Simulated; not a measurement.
Crystal: LaSb.

```xyz
2
Lattice="0.0000 3.2450 3.2450 3.2450 0.0000 3.2450 3.2450 3.2450 0.0000" Properties=species:S:1:pos:R:3 pbc="T T T"
La    0.0000    0.0000    0.0000
Sb    3.2450    3.2450    3.2450
```

Program: an electronic-structure code. Alike in all runs: potentials or basis built-in PAW; cell as given. Hardware: 2 threads of Intel(R) Xeon(R) Platinum 8488C (Sapphire Rapids), on a shared host.

Question: Order these runs on this cell by their wall time, lowest first.
A. task single point; level r2SCAN; spin SOC, no magnetisation; k mesh 5 × 5 × 5; cutoff (eV) 500; smearing tetrahedron
B. task single point; level PBEsol; spin off; k mesh 7 × 7 × 7; cutoff (eV) 420; smearing gaussian 0.05 eV
C. task band structure; level r2SCAN+rVV10; spin SOC, no magnetisation; k mesh 5 × 5 × 5; cutoff (eV) 500; smearing gaussian 0.05 eV; points for each segment of the path 14

Answer: B (1 s), A (7 s), C (62 s).

Caveats: the magnetic or orbital state may not be the lowest (some runs); with tetrahedron occupations forces and stress needn't match the slope of the energy (some runs).

Runs at the PBE level aren't shown here.
